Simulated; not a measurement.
ThSi2:

```
Th Si
1.0
     3.98500    0.00000    0.00000
    -1.99250    3.45111    0.00000
     0.00000    0.00000    4.22000
Th Si
1 2
Direct
  0.00000 0.00000 0.00000
  0.66667 0.33333 0.50000
  0.33333 0.66667 0.50000
```

```yaml
Program: an electronic-structure code
Task: relaxation of cell and atoms
Functional: RPBE
Potentials_or_basis: all-electron LAPW, scalar-relativistic
Basis_error_allowed: 0.002 eV/atom
k_mesh: 8 × 8 × 6
Occupations: fermi-dirac, width 0.05 eV
Spin: no spin polarisation
```

At the start: volume 19.35 Å³/atom.

Q: Where does the relaxation end?

A: Over 5 steps the energy falls by 50.5 meV/atom and the volume is 20.78 Å³/atom (+7.4 %); space group P6/mmm (No. 191, to 0.05 Å).

The path:
```
step  energy change (eV)  largest force (eV/Å)  volume (Å³)
   1              0.0000                0.0000        58.04
   2             -0.0910                0.0000        63.56
   3             -0.1514                0.0000        62.34
   4             -0.1515                0.0000        62.33
   5             -0.1516                0.0000        62.33
```

Final structure:
```
Th Si
1.0
     4.15167    0.00000    0.00000
    -2.07584    3.59545    0.00000
     0.00000    0.00000    4.17579
Th Si
1 2
Direct
  0.00000 0.00000 0.00000
  0.66667 0.33333 0.50000
  0.33333 0.66667 0.50000
```

The RPBE cell relaxation behind this (3 atoms in its input) took 18 s of wall time on 4 threads of AMD EPYC 7R43 (Zen 3), with a peak memory of 0.42 GiB. Launch command: `dft run input.yaml --threads 4 --pin off --max-ram 12288MiB --backend cpu --events-out ev --progress --plain --runs-dir out`. The host was shared, so the time is rough. The program was a development build.
